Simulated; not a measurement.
# TaS2 (P6_3/mmc): further runs

Aim: see how the results for TaS2 move with the level of theory and the settings. Levels: revPBE, BLYP. Tasks: band structure.

Program: an electronic-structure code. These are calculated values, not measurements. Logs are shortened: lines on timing, memory, paths and dates and some standing lists are left out, and cuts for length are marked.

**1. The structure**

It takes space group P6_3/mmc (No. 194, hexagonal). The conventional cell has a = 3.339 Å, b = 3.339 Å, c = 12.551 Å, α = 90.00°, β = 90.00°, γ = 120.00°. Around Ta (site symmetry -6m2) lie 6 S at 2.47 Å. S (site symmetry 3m) has 3 Ta at 2.47 Å as nearest neighbours.

The cell is a database's computed one.

**2. Band structure, revPBE**

The input, input.yaml:

```yaml
crystal:
  lattice:
    - [3.3385202152, 0.0, 0.0]
    - [-1.6692601076, 2.8912433174, 0.0]
    - [0.0, 0.0, 12.55107349]
  atoms:
    - { symbol: Ta, position: [0.0, 0.0, 0.75] }
    - { symbol: Ta, position: [0.0, 0.0, 0.25] }
    - { symbol: S, position: [0.3333333333, 0.6666666667, 0.37346722] }
    - { symbol: S, position: [0.6666666667, 0.3333333333, 0.87346722] }
    - { symbol: S, position: [0.6666666667, 0.3333333333, 0.62653278] }
    - { symbol: S, position: [0.3333333333, 0.6666666667, 0.12653278] }
hamiltonian:
  xc: revpbe
  pseudopotentials: { kind: paw }
kpoints:
  mp_grid: { grid: [9, 9, 3] }
  band_path:
    path:
      - [[0.0, 0.0, 0.0], [0.5, 0.0, 0.0], [0.3333333333, 0.3333333333, 0.0], [0.0, 0.0, 0.0], [0.0, 0.0, 0.5], [0.5, 0.0, 0.5], [0.3333333333, 0.3333333333, 0.5], [0.0, 0.0, 0.5]]
      - [[0.5, 0.0, 0.5], [0.5, 0.0, 0.0]]
      - [[0.3333333333, 0.3333333333, 0.0], [0.3333333333, 0.3333333333, 0.5]]
    npoints: 14
scf:
  occupations: { method: fermi_dirac, width: 0.05 }
  n_extra_bands: 15
output:
  forces: true
  stress: true
  eigenvalues: true
  fatbands: true
```

Potentials or basis: built-in PAW.

Started as:

```sh
$ dft run input.yaml --threads 2 --pin off --max-ram 5632MiB --backend cpu --events-out ev --progress --plain --runs-dir out
```

The program printed:

```text
Warning: RAYON_NUM_THREADS=2 ignored (pool sized by the plan → 2); use --threads N
scf.n_extra_bands = 15 over 25 filled bands (N_el = 50.0): the run solves 40 bands
Engine: dft, x86_64-unknown-linux-gnu
Pseudopotentials: kind: paw
Pseudopotential: Ta, paw, valence charge 13, recommended cutoff 420 eV (normal), Ta.paw
Pseudopotential: S, paw, valence charge 6, recommended cutoff 420 eV (normal), S.paw
Functional definition: revPBE
  parameter kappa = 1.245
  parameter beta = 0.06672455060314922
  exchange = pbe_x(kappa = kappa, mu = beta*pi^2/3)
  correlation = pbe_c(beta = beta)
Crystal: 6 atoms, lattice volume = 121.149 Å³
Basis set: ecut = 420 eV, 2393 PW (Γ), exchange–correlation on 48×48×180 points (8 copies of the dense FFT grid, shifted against one another)
Bands: 40, of which v1, the nominal top of the filled ones, is band 25 counted from 1 (24 counted from 0)
Symmetry: 24 space group operations
Space group: P63/mmc (ITA 194), of the structure as read, at distance tolerance 4.9e-5 Å
k-points: 24 of 243
Non-local potential: Ta, projectors of the file, l = 0: 3, l = 1: 2, l = 2: 2, l = 3: 1
Non-local potential: S, projectors of the file, l = 0: 2, l = 1: 2, l = 2: 2
PAW form: soft (Blöchl's): semilocal exchange-correlation on the pseudo side does not see the compensation charge
PAW frozen core: Ta, regenerated for the run's functional, and the local potential with it (the file was generated under x = pbe(κ = 0.804, μ = 0.2195149727645171), c = pbe(β = 0.06672455060314922))
PAW frozen core: S, regenerated for the run's functional, and the local potential with it (the file was generated under x = pbe(κ = 0.804, μ = 0.2195149727645171), c = pbe(β = 0.06672455060314922))
PAW one-centre angular grid: Ta, 590 points (default); XC on 64 Gauss nodes
PAW one-centre angular grid: S, 110 points (default); XC on 64 Gauss nodes
Initial density: superposition of atomic densities (neutral atoms: chi_scale 0, normalization atom), corrected by the library's trained network
Initial wavefunctions: pseudopotential atomic-orbital guess
Functional: x = revpbe(κ = 1.245, μ = 0.2195149727645171), c = pbe(β = 0.06672455060314922)
SCF iter   1: F=—  HF=-23506.811816 eV  |F-HF|=—  |Δ(HF+E_count)|=         —  Δρ=3.53e-3  dr2=6.04e-3  ethr=1.77e-3  ⟨swp⟩=6.0  Hψ=4442  notcnv=0  defer=87
preconditioner: auto → LDOS  [metal: Δε(μ)=0.099 eV  Ē_g=10.576 eV  σ=0.050 eV  W_gap=0.44  n_scr=26 (ndim 8)  ℏωp=19.7 eV  f_vac=0.022  D(μ)=4.49/eV (n_scr^D=40)  β→1.0]
SCF iter   2: F=—  HF=-23506.824720 eV  |F-HF|=—  |Δ(HF+E_count)|=   1.29e-2  Δρ=6.27e-4  dr2=3.92e-4  ethr=1.21e-5  ⟨swp⟩=2.0  Hψ=1797  notcnv=0  defer=147
SCF iter   3: F=—  HF=-23506.824976 eV  |F-HF|=—  |Δ(HF+E_count)|=   2.55e-4  Δρ=3.18e-4  dr2=1.98e-4  ethr=7.84e-7  ⟨swp⟩=2.5  Hψ=1467  notcnv=0  defer=147
SCF iter   4: F=—  HF=-23506.824915 eV  |F-HF|=—  |Δ(HF+E_count)|=   6.06e-5  Δρ=8.64e-5  dr2=1.22e-5  ethr=3.97e-7  ⟨swp⟩=2.0  Hψ=1207  notcnv=0  defer=147
SCF iter   5: F=—  HF=-23506.824673 eV  |F-HF|=—  |Δ(HF+E_count)|=   2.42e-4  Δρ=2.44e-5  dr2=5.22e-7  ethr=2.45e-8  ⟨swp⟩=2.0  Hψ=1119  notcnv=0  defer=147
SCF iter   6: F=-23506.824673 eV  HF=-23506.824673 eV  |F-HF|=3.33e-8  |Δ(HF+E_count)|=   1.16e-7  Δρ=5.43e-6  dr2=6.64e-8  ethr=2.00e-10  ⟨swp⟩=13.3  Hψ=4978  notcnv=0
SCF 1 converged in 6 iterations: F = -23506.824673 eV  dr2 = 6.64e-8
NSCF: frozen V_eff on 129 k-points
SCF converged after 6 iterations
Free energy (F): -23506.824673 eV
Harris-Foulkes:  -23506.824673 eV  (|F-HF|=3.33e-8)
Internal energy: -23506.787449 eV  (E = F + TS)
E sigma→0 (E₀):  -23506.806061 eV
Entropy (-TS):   -0.037224 eV (-6.204 meV/atom)
Fermi energy:    9.063115 eV
--- Per-component energies (eV) ---
  E_band       = -409.547580
  E_kinetic    = 1160.707664
  E_local      = -3107.773168  (includes V_loc(G=0)·N_el)
  E_nonlocal   = 139.673531
  E_hartree    = 1200.350753
  E_xc         = -827.598496
  E_vxc        = -759.023792  (∫ρ·V_xc dr)
  E_paw        = -19221.093760  (= ΣΔE_a)
  E_vpaw       = -243.844061  (= ΣTr[D̂ρ^β])
  E_aug_tail   = 0.000296  (compensation charges beyond the density's cutoff)
  E_ewald      = -2850.905669
  E_core_change = -0.148600  (= ΣΔE_core)
  E_smearing   = -0.037224  (= −TS)
  E_closure    = -0.000000  (closes the sum)
  Σ components = -23506.824673   (vs F -23506.824673, Δ=0.00e0)
--- Forces (eV/Å), atoms counted from 1 ---
  atom   1  Ta     0.00000000    -0.00000000     0.00000000
  atom   2  Ta     0.00000000     0.00000000     0.00000000
  atom   3  S      0.00000000     0.00000000     0.26145814
  atom   4  S      0.00000000    -0.00000000     0.26145814
  atom   5  S     -0.00000000    -0.00000000    -0.26145814
  atom   6  S     -0.00000000     0.00000000    -0.26145814
  max |Σ_I F_I| component: 1.11e-16 eV/Å
--- Stress (GPa, compression-positive) ---
        2.631343       0.000000       0.000000
        0.000000       2.631343       0.000000
        0.000000       0.000000       4.597944
  P = ⅓ Tr σ = 3.2869 GPa (32.869 kbar)
--- Band table (eV; the first three rows and the last of 24) ---
  k-point 0: bands = ["-58.9398", "-58.9398", "-25.4530", "-25.4529", "-25.3407", "-25.3407", "-25.3407", "-25.3407", "-5.1029", "-4.9404", "-3.5864", "-3.2794", "3.0501", "3.9068", "6.5293", "6.5293", "6.5519", "6.5519", "6.7553", "7.6672", "7.6672", "7.6885", "7.6885", "8.5828", "9.8185", "10.6814", "12.2343", "12.2343", "12.3623", "12.3623", "12.3883", "12.3883", "12.4603", "12.4603", "13.6931", "13.9613", "17.0441", "17.3336", "18.0872", "19.2575"]
  k-point 1: bands = ["-58.9398", "-58.9398", "-25.4530", "-25.4530", "-25.3407", "-25.3407", "-25.3407", "-25.3407", "-5.0669", "-4.9863", "-3.5057", "-3.3530", "3.2289", "3.6462", "6.5348", "6.5348", "6.5461", "6.5461", "7.1714", "7.6727", "7.6727", "7.6833", "7.6833", "8.0216", "10.1770", "10.5556", "12.2518", "12.2518", "12.3033", "12.3033", "12.4335", "12.4335", "12.4570", "12.4570", "13.7643", "13.8988", "17.0936", "17.2392", "18.3655", "19.0523"]
  k-point 2: bands = ["-58.9382", "-58.9382", "-25.4463", "-25.4463", "-25.3760", "-25.3760", "-25.3488", "-25.3488", "-4.9330", "-4.7720", "-3.5289", "-3.2387", "3.2571", "4.1059", "6.0297", "6.0658", "6.4173", "6.6757", "6.7071", "7.1613", "7.3916", "7.4374", "7.7050", "8.6376", "9.7167", "10.2413", "12.0887", "12.2433", "12.2531", "12.3426", "12.3866", "12.5293", "12.5867", "12.7237", "14.5191", "14.7862", "17.8084", "18.0198", "18.1132", "18.5878"]
  k-point 23: bands = ["-58.9248", "-58.9248", "-25.5642", "-25.5642", "-25.5276", "-25.5276", "-25.3885", "-25.3885", "-3.0894", "-3.0894", "-2.8488", "-2.8488", "4.0580", "4.0580", "4.2972", "4.3927", "5.0861", "5.0861", "5.5514", "5.5514", "6.2299", "6.4078", "7.2787", "7.2787", "9.7554", "9.7554", "11.3810", "11.3955", "13.2120", "13.2120", "14.0362", "14.0362", "14.8955", "14.8955", "15.6803", "16.3819", "16.4839", "16.4839", "18.5197", "19.5058"]
```

bands.tsv:

```text
[... 150 lines left out ...]
6.688146	-67.987897	-67.987897	-34.627351	-34.627351	-34.590741	-34.590741	-34.451640	-34.451640	-12.152516	-12.152516	-11.911864	-11.911864	-5.007695	-5.007695	-4.720030	-4.720030	-3.957167	-3.957167	-3.533196	-3.533196	-2.742958	-2.742958	-1.779924	-1.779924	0.695518	0.695518	2.325313	2.325313	4.105542	4.105542	5.046846	5.046846	5.788125	5.788125	6.921792	6.921792	7.449931	7.449931	9.969334	9.969334
```

Wall time 27 s (2 threads of Intel Xeon at 2.50GHz (Skylake/Cascade Lake), shared host); peak memory 0.57 GiB.

What came out:

- Free energy: -23506.8247 eV
- Pressure: 3.3 GPa
- Largest force: 0.261 eV/Å
- Band gap on the k mesh: none (metal or under the smearing width)

Forces on the atoms (eV/Å):
```
Ta   0.000  0.000  0.000
Ta   0.000  0.000  0.000
S    0.000  0.000  0.261
S    0.000  0.000  0.261
S    0.000  0.000 -0.261
S    0.000  0.000 -0.261
```

Stress tensor (GPa, compression positive):
```
2.63 0.00 0.00
0.00 2.63 0.00
0.00 0.00 4.60
```

Levels at the corners of the path, in eV from the Fermi level:
| point | band 21 | band 22 | band 23 | band 24 | band 25 | band 26 | band 27 | band 28 |
| --- | --- | --- | --- | --- | --- | --- | --- | --- |
| Γ | -1.40 | -1.37 | -1.37 | -0.48 | 0.76 | 1.62 | 3.17 | 3.17 |
| M | -2.01 | -1.42 | -1.27 | -1.08 | -0.38 | -0.14 | 3.58 | 3.62 |
| K | -2.93 | -2.57 | -1.80 | -1.80 | 0.68 | 0.68 | 2.31 | 2.34 |
| Γ | -1.40 | -1.37 | -1.37 | -0.48 | 0.76 | 1.62 | 3.17 | 3.17 |
| A | -1.39 | -1.39 | -1.39 | -1.39 | 1.33 | 1.33 | 3.21 | 3.21 |
| L | -1.59 | -1.59 | -1.35 | -1.35 | -0.22 | -0.22 | 3.60 | 3.60 |
| H | -2.74 | -2.74 | -1.78 | -1.78 | 0.70 | 0.70 | 2.33 | 2.33 |
| A | -1.39 | -1.39 | -1.39 | -1.39 | 1.33 | 1.33 | 3.21 | 3.21 |
| L | -1.59 | -1.59 | -1.35 | -1.35 | -0.22 | -0.22 | 3.60 | 3.60 |
| M | -2.01 | -1.42 | -1.27 | -1.08 | -0.38 | -0.14 | 3.58 | 3.62 |
| K | -2.93 | -2.57 | -1.80 | -1.80 | 0.68 | 0.68 | 2.31 | 2.34 |
| H | -2.74 | -2.74 | -1.78 | -1.78 | 0.70 | 0.70 | 2.33 | 2.33 |

Caveat: spin-orbit coupling is left out, which moves the levels of the heavy elements; this functional lacks dispersion, which binds the layers, so the pressure and a relaxed spacing across them are unreliable; the PAW data sets come from PBE, with cores solved anew for the run's functional, which leaves a small shift of forces and pressure.

**3. Band structure, BLYP**

Edit input.yaml of step 2 so:

```diff
@@ -13,3 +13,3 @@
 hamiltonian:
-  xc: revpbe
+  xc: blyp
   pseudopotentials: { kind: paw }
@@ -30,2 +30,2 @@
   eigenvalues: true
-  fatbands: true
+  fatbands: false
```

Potentials or basis: built-in PAW.

Started as:

```sh
$ dft run input.yaml --threads 2 --pin off --max-ram 5632MiB --backend cpu --events-out ev --progress --plain --runs-dir out
```

Run time: 19 s. Hardware: 2 threads of Intel Xeon at 2.50GHz (Skylake/Cascade Lake), shared host; peak memory 0.57 GiB.

It converged, with:

| Property | Result |
| --- | --- |
| Free energy | -23544.8922 eV |
| Pressure | 6.9 GPa |
| Largest force | 0.511 eV/Å |
| Band gap on the k mesh | none (metal or under the smearing width) |

Forces in eV/Å, atoms in the order of the input:
```
Ta   0.000  0.000  0.000
Ta   0.000  0.000  0.000
S    0.000  0.000  0.511
S    0.000  0.000  0.511
S    0.000  0.000 -0.511
S    0.000  0.000 -0.511
```

Stress tensor (GPa, compression positive):
```
7.09 0.00 0.00
0.00 7.09 0.00
0.00 0.00 6.65
```

Levels at the corners of the path, in eV from the Fermi level:
| point | band 22 | band 23 | band 24 | band 25 | band 26 | band 27 |
| --- | --- | --- | --- | --- | --- | --- |
| Γ | -1.41 | -1.41 | -0.49 | 0.71 | 1.58 | 3.13 |
| M | -1.42 | -1.26 | -1.09 | -0.33 | -0.07 | 3.45 |
| K | -2.52 | -1.82 | -1.82 | 0.64 | 0.64 | 2.25 |
| Γ | -1.41 | -1.41 | -0.49 | 0.71 | 1.58 | 3.13 |
| A | -1.42 | -1.42 | -1.42 | 1.30 | 1.30 | 3.17 |
| L | -1.60 | -1.34 | -1.34 | -0.15 | -0.15 | 3.47 |
| H | -2.70 | -1.80 | -1.80 | 0.65 | 0.65 | 2.27 |
| A | -1.42 | -1.42 | -1.42 | 1.30 | 1.30 | 3.17 |
| L | -1.60 | -1.34 | -1.34 | -0.15 | -0.15 | 3.47 |
| M | -1.42 | -1.26 | -1.09 | -0.33 | -0.07 | 3.45 |
| K | -2.52 | -1.82 | -1.82 | 0.64 | 0.64 | 2.25 |
| H | -2.70 | -1.80 | -1.80 | 0.65 | 0.65 | 2.27 |

Caveat: spin-orbit coupling is left out, which moves the levels of the heavy elements; this functional lacks dispersion, which binds the layers, so the pressure and a relaxed spacing across them are unreliable; the PAW data sets come from PBE, with cores solved anew for the run's functional, which leaves a small shift of forces and pressure.
